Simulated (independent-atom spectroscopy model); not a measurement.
## Neutron scattering length density of ZnSnAs₂

Material: ZnSnAs₂, density 5.536 g/cm³ (from a cell in the Crystallography Open Database). Computed from tabulated neutron scattering lengths and cross sections; absorption goes as the wavelength, and magnetic scattering is left out.

Wavelength 1.798 Å.

```
Scattering length density                                : 2.50 × 10⁻⁶ Å⁻²
Critical q                                               : 0.0112 Å⁻¹
Absorption coefficient                                   : 0.107 cm⁻¹
Incoherent coefficient                                   : 0.00219 cm⁻¹
N × coherent cross section (no crystal structure)        : 0.198 cm⁻¹
1/e length, absorption and incoherent                    : 91.4 mm
X-ray scattering length density at Cu Kα (rₑNΣf₁, Henke) : 40.1 × 10⁻⁶ Å⁻²
```
